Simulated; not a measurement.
# PaO2: how well frozen cores do, part 2 of 2

The same cell of PaO2 is computed with all-electron LAPW, PAW on the default files and all-electron PAW on datasets made for the crystal, to set the results side by side.

DFT PBE; a database cell (COD). «Crystal datasets» are all-electron PAW datasets made for this crystal. Earlier steps stand in the parts before.

### Step 4. All-electron PAW on datasets made for the crystal

The input, input.yaml:

```yaml
crystal:
  lattice:
    - [0.0, 2.7525, 2.7525]
    - [2.7525, 0.0, 2.7525]
    - [2.7525, 2.7525, 0.0]
  atoms:
    - { symbol: Pa, position: [0.0, 0.0, 0.0] }
    - { symbol: O, position: [0.25, 0.25, 0.25] }
    - { symbol: O, position: [0.75, 0.75, 0.75] }
kpoints:
  mp_grid: { grid: [9, 9, 9] }
  band_path:
    path:
      - [0.0, 0.0, 0.0]
      - [0.5, 0.0, 0.5]
      - [0.625, 0.25, 0.625]
      - [0.375, 0.375, 0.75]
      - [0.0, 0.0, 0.0]
      - [0.5, 0.5, 0.5]
      - [0.5, 0.25, 0.75]
      - [0.5, 0.0, 0.5]
    npoints: 8
scf:
  occupations: { method: fermi_dirac, width: 0.01 }
hamiltonian:
  xc: pbe
  pseudopotentials: { kind: all_electron, datasets: crystal }
output:
  forces: true
  stress: true
  eigenvalues: true
  efg: { contact_densities: true }
```

Output:

```text
hamiltonian.pseudopotentials.datasets: crystal makes datasets for this crystal and solves the spheres of its atoms anew in each pass: cutoff 380.0 eV, the density's 1520.0 eV; for an error of 0.50 meV an atom under PBE, 1.5 meV for the cell; an energy difference from a run of another recipe may be off by several times the error for the cell, under r2SCAN by more, where some 0.1 meV an atom stays at smaller errors; O in spheres of 1.011 Å, 6 of its electrons in bands; Pa in spheres of 1.371 Å, 13 of its electrons in bands, 10 on its site; only band paths and densities of states list, in semicore columns, the levels of the semicore shells that are solved separately: 5d of Pa
band count auto-derived: 22 (N_el = 25.0; filled up to band 13; 17 by the electrons, moments and atoms)
Pa: output.efg is read without spin–orbit coupling, which moves field gradients at and beside such atoms by some per cent and up to a factor of two; PAW files take it under magnetization.noncollinear and magnetization.spin_orbit
Engine: dft
Pseudopotentials: kind: all_electron
Pseudopotential: Pa, paw, valence charge 23, recommended cutoff 380 eV (normal), Koelling and Harmon's equation, gaussian nucleus
Pseudopotential: O, paw, valence charge 6, recommended cutoff 380 eV (normal), Koelling and Harmon's equation, gaussian nucleus
Functional definition: PBE
  parameter kappa = 0.804
  parameter beta = 0.06672455060314922
  exchange = pbe_x(kappa = kappa, mu = beta*pi^2/3)
  correlation = pbe_c(beta = beta)
Crystal: 3 atoms, lattice volume = 41.707 Å³
Basis set: ecut = 380 eV, 725 PW (Γ), exchange–correlation on 50×50×50 points (8 copies of the dense FFT grid, shifted against one another)
Bands: 22, of which v1, the nominal top of the filled ones, is band 13 counted from 1 (12 counted from 0)
Symmetry: 48 space group operations
Space group: Fm-3m (ITA 225), of the structure as read, at distance tolerance 3.5e-5 Å
k-points: 35 of 729
Non-local potential: Pa, projectors of the file, l = 0: 2, l = 1: 2, l = 2: 1, l = 3: 2
Non-local potential: O, projectors of the file, l = 0: 1, l = 1: 2
PAW form: soft (Blöchl's): semilocal exchange-correlation on the pseudo side does not see the compensation charge
PAW one-centre angular grid: Pa, 590 points (default); XC on its mesh's 1799 points in the sphere
PAW one-centre angular grid: O, 110 points (default); XC on its mesh's 1949 points in the sphere
Initial density: superposition of atomic densities (neutral atoms: chi_scale 0, normalization atom)
Initial wavefunctions: pseudopotential atomic-orbital guess
Functional: x = pbe(κ = 0.804, μ = 0.2195149727645171), c = pbe(β = 0.06672455060314922)
iter 1 solved again at ethr=1.00e-1 eV; its pass at ethr=1.00e-1 eV (dr2=2.74e1 eV) is discarded
SCF iter   1: F=—  HF=-744007.460779 eV  |F-HF|=—  |Δ(HF+E_count)|=         —  Δρ=2.36e-1  dr2=2.77e1  ethr=1.00e-1  ⟨swp⟩=2.0  Hψ=3949  notcnv=0
preconditioner: auto → none  [insulator: Δε(μ)=0.153 eV  Ē_g=16.339 eV  σ=0.010 eV  W_gap=0.98  n_scr=14 (ndim 8)  ℏωp=27.6 eV  f_vac=0.000  D(μ)=0.40/eV (n_scr^D=0)  ε∞_Penn≈3.8]
SCF iter   2: F=—  HF=-744010.386565 eV  |F-HF|=—  |Δ(HF+E_count)|=    2.93e0  Δρ=4.59e-1  dr2=1.09e2  ethr=1.00e-1  ⟨swp⟩=4.0  Hψ=2283  notcnv=0  recentre
SCF iter   3: F=—  HF=-744002.229317 eV  |F-HF|=—  |Δ(HF+E_count)|=    8.16e0  Δρ=1.03e-1  dr2=6.05e0  ethr=1.00e-1  ⟨swp⟩=3.0  Hψ=2089  notcnv=0
iter 4 solved again at ethr=3.37e-4 eV; its pass at ethr=2.42e-2 eV (dr2=8.43e-2 eV) is discarded
SCF iter   4: F=—  HF=-744001.027780 eV  |F-HF|=—  |Δ(HF+E_count)|=    1.20e0  Δρ=1.68e-2  dr2=6.71e-2  ethr=3.37e-4  ⟨swp⟩=3.9  Hψ=4210  notcnv=0
eigensolver tolerance schedule: the retry pair's looser diagonalisation over-reported the residual by 0.26 of it (diagonalisation noise at 0.26 of the residual, at the tolerance the schedule requests for it); recorded, not acted on — ethr = c·dr2/N_el stays at c = 1.0e-1
SCF iter   5: F=—  HF=-744001.154106 eV  |F-HF|=—  |Δ(HF+E_count)|=   1.26e-1  Δρ=3.61e-2  dr2=7.42e-1  ethr=2.68e-4  ⟨swp⟩=3.9  Hψ=2388  notcnv=0  recentre
SCF iter   6: F=—  HF=-744001.023787 eV  |F-HF|=—  |Δ(HF+E_count)|=   1.30e-1  Δρ=5.65e-3  dr2=6.91e-3  ethr=2.68e-4  ⟨swp⟩=3.6  Hψ=2317  notcnv=0
SCF iter   7: F=—  HF=-744001.025148 eV  |F-HF|=—  |Δ(HF+E_count)|=   1.36e-3  Δρ=2.90e-3  dr2=4.45e-3  ethr=2.76e-5  ⟨swp⟩=2.2  Hψ=1546  notcnv=0
SCF iter   8: F=—  HF=-744001.025523 eV  |F-HF|=—  |Δ(HF+E_count)|=   3.75e-4  Δρ=1.81e-3  dr2=1.85e-3  ethr=1.78e-5  ⟨swp⟩=2.0  Hψ=1988  notcnv=0
SCF iter   9: F=—  HF=-744001.025256 eV  |F-HF|=—  |Δ(HF+E_count)|=   2.67e-4  Δρ=8.03e-4  dr2=3.92e-4  ethr=7.42e-6  ⟨swp⟩=2.1  Hψ=1535  notcnv=0
SCF iter  10: F=—  HF=-744001.025200 eV  |F-HF|=—  |Δ(HF+E_count)|=   5.64e-5  Δρ=4.27e-4  dr2=1.05e-4  ethr=1.57e-6  ⟨swp⟩=2.1  Hψ=1711  notcnv=0
SCF iter  11: F=—  HF=-744001.025185 eV  |F-HF|=—  |Δ(HF+E_count)|=   1.48e-5  Δρ=5.50e-5  dr2=8.82e-7  ethr=4.19e-7  ⟨swp⟩=3.0  Hψ=1515  notcnv=0
SCF iter  12: F=—  HF=-744001.025208 eV  |F-HF|=—  |Δ(HF+E_count)|=   2.30e-5  Δρ=1.93e-5  dr2=2.10e-7  ethr=3.53e-9  ⟨swp⟩=3.1  Hψ=1617  notcnv=0
SCF iter  13: F=-744001.025208 eV  HF=-744001.025208 eV  |F-HF|=5.01e-8  |Δ(HF+E_count)|=   7.80e-9  Δρ=1.06e-5  dr2=5.43e-8  ethr=8.38e-10  ⟨swp⟩=2.0  Hψ=1214  notcnv=0
SCF 1 converged in 13 iterations: F = -744001.025205 eV  dr2 = 5.43e-8
  Residual-converged pass: ⟨swp⟩=4.0  Hψ=1846  notcnv=0  max |occ|·‖R‖ = 6.3e-6 eV (tolerance 6.5e-6 eV)  dr2=4.99e-8  dr2_onsite=1.50e-8  max |Δocc| = 7.6e-10
NSCF: frozen V_eff on 57 k-points
SCF converged after 13 iterations
Free energy (F): -744001.025205 eV
Harris-Foulkes:  -744001.025205 eV  (|F-HF|=5.01e-8)
Internal energy: -744001.024903 eV  (E = F + TS)
E sigma→0 (E₀):  -744001.025054 eV
Entropy (-TS):   -0.000302 eV (-0.101 meV/atom)
Past the cutoff: the bands carry plane waves up to 1.75 times it, of which those up to 1.5 times it add -0.000106 eV an atom, each by itself; the spheres take 0.000095 eV an atom off the energy for waves past 1.75 times it
By the cutoff:   a pressure is off by up to 0.006 GPa (1.2 times the spheres' own share and the shells' term, over an atom's volume, and 0.004 GPa: a bound that held against runs at twice the plane waves)
Past the cutoffs: a stress includes 0.0021 GPa for waves and charges beyond them, in addition to the slope of what the spheres take
In the spheres:  the bands' charges fall short by 1.0e-6 e at most (sound up to 1e-3), those of shells solved beside the bands by 2.7e-9 e (sound up to 5e-4)
Fermi energy:    20.046856 eV
--- Per-component energies (eV) ---
  The terms above E_closure are by the made datasets' own strengths, without shells solved beside the bands.
--- Forces (eV/Å), atoms counted from 1 ---
  atom   1  Pa    -0.00000000     0.00000000     0.00000000
  atom   2  O      0.00000000     0.00000000    -0.00000000
  atom   3  O      0.00000000    -0.00000000    -0.00000000
  max |Σ_I F_I| component: 3.47e-18 eV/Å
--- Stress (GPa, compression-positive) ---
       -5.343582       0.000000       0.000000
        0.000000      -5.343582      -0.000000
        0.000000      -0.000000      -5.343582
  P = ⅓ Tr σ = -5.3436 GPa (-53.436 kbar)
  It holds what live shells' own plane waves past their cutoff add
--- PAW observables at the nuclei: V_zz in 10²¹ V/m², potentials from the cell's mean, atoms counted from 1 ---
  atom   1  Pa V_zz =    -0.000000   η = 0.0000   by run symmetry: forbidden
            electrostatic potential = -20815.753199 V   contact ρ = 33707020.463346 e/Å³
  atom   2  O  V_zz =    +0.000000   η = 0.0000   by run symmetry: forbidden
            electrostatic potential = -632.241844 V   contact ρ = 2158.286914 e/Å³
  atom   3  O  V_zz =    -0.000000   η = 0.0000   by run symmetry: forbidden
            electrostatic potential = -632.241844 V   contact ρ = 2158.286914 e/Å³
--- Band table (eV; the first three rows and the last of 35) ---
  k-point 0: bands = ["-22.7035", "-0.5700", "0.5799", "1.0760", "1.0760", "1.0760", "12.1882", "12.1882", "12.1882", "15.3317", "15.3317", "15.3317", "20.8422", "20.8422", "20.8422", "21.3320", "21.5638", "21.5638", "21.5638", "21.8136"]
  k-point 1: bands = ["-22.6928", "-1.0147", "0.4861", "1.0457", "1.0457", "1.5692", "12.3004", "12.3004", "12.4929", "15.1684", "15.2915", "15.2915", "20.7648", "20.7648", "20.8455", "21.3217", "21.4047", "21.4705", "21.4705", "22.2784"]
  k-point 2: bands = ["-22.6658", "-1.7116", "0.2327", "0.9707", "0.9707", "2.4338", "12.5760", "12.5760", "13.2511", "14.8564", "15.2143", "15.2143", "20.6106", "20.6106", "20.8540", "20.9039", "21.4079", "21.4079", "21.4325", "22.9348"]
  k-point 34: bands = ["-22.5831", "-2.2635", "-1.8707", "0.4714", "2.7213", "3.2685", "12.7657", "13.8858", "14.6739", "15.0067", "15.1091", "15.5540", "19.8866", "20.4321", "20.4661", "20.7916", "20.9083", "20.9956", "21.9074", "22.8248"]
```

Run time: 15 s. Hardware: 1 thread, shared host.

This run gives: pressure -5.34 GPa; no gap.

```csv
atom,contact density (e/Å³)
Pa1,3.370702e+07
O2,2158.287
```

### Step 5. Comparison

| method | pressure (GPa) | SCF cycles, all passes |
| --- | --- | --- |
| LAPW | -5.35 | 11 |
| PAW | -5.32 | 6 |
| crystal datasets | -5.34 | 13 |

### Step 6. Summary of results

What follows sums up all 2 parts.

| quantity | value |
| --- | --- |
| pressure | LAPW -5.35, PAW -5.32, crystal datasets -5.34 GPa |
| gap (LAPW) | none |
| Bader charges (PAW) | Pa1 +2.60, O2 -1.30 e |

**Reading.** At this geometry the cell is under tension of 5.3 GPa, so it would shrink if let go. The count of 61 electrons in bands leaves a band partly filled, so there is no gap. Within 0.3 eV of the Fermi level the largest projected share is Pa 5f (90 %). The projection holds only the free atom's occupied shells (Pa 7s, Pa 6p, Pa 6d, Pa 5f, O 2p in this range). In pressure, PAW differs from LAPW by +0.02 GPa. Spin-orbit coupling is left out, though the cell holds Pa; in elements this heavy it can shift bands and gaps by tenths of an eV. The 5f states are treated without spin polarisation or U, which may not suit them. PaO2 has an odd count of electrons, so a run without spin can force a false metal and spoil its energy.
